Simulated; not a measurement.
Crystal: CuCl2.

```
Cu Cl
1.0
     4.52065    0.00000    0.00000
     0.00000    4.52065    0.00000
     0.00000    0.00000    4.31771
Cu Cl
1 2
Direct
  0.00000 0.00000 0.00000
  0.00000 0.50000 0.00000
  0.50000 0.00000 0.00000
```

Measurements of this composition are mostly on another form, of space group No. 12.

Base run:

| Property | Result |
| --- | --- |
| Program | unnamed code |
| Functional | LDA |
| Potentials or basis | built-in PAW |
| Cutoff | 420 eV (not typed: the program's choice for these potentials) |
| k mesh | 6 × 6 × 6 |
| Occupations | fermi-dirac, width 0.05 eV |
| Spin | no spin polarisation |

Its results: band gap on the k mesh none (metal or under the smearing width); pressure -3.3 GPa.

Problem. The run is repeated on the same cell with these changes: functional from LDA to r2SCAN; cutoff from 420 eV (not typed: the program's choice for these potentials) to 500 eV (not typed: the program's choice for these potentials). What comes out?

Solution. Band gap on the k mesh none (metal or under the smearing width); pressure -0.8 GPa.

Caveats: an odd number of electrons without spin polarisation forces a metal; a magnetic or distorted state may lie lower; the run has no spin polarisation; semilocal functionals often make such compounds metallic where correlation or magnetic order opens a gap, which also shifts bond lengths; the PAW data sets come from PBE, with cores solved anew for the run's functional, which leaves a small shift of forces and pressure.

Wall-clock times with 3 atoms in the input: LDA band structure, 11 s; r2SCAN band structure, 16 s. They ran on 2 threads of AMD EPYC 7R43 (Zen 3). Launch command: `dft run input.yaml --threads 2 --pin off --max-ram 5632MiB --backend cpu --events-out ev --progress --plain --runs-dir out`. This isn't a like-for-like benchmark. The hosts were shared, so the times are rough. The program was a development build.
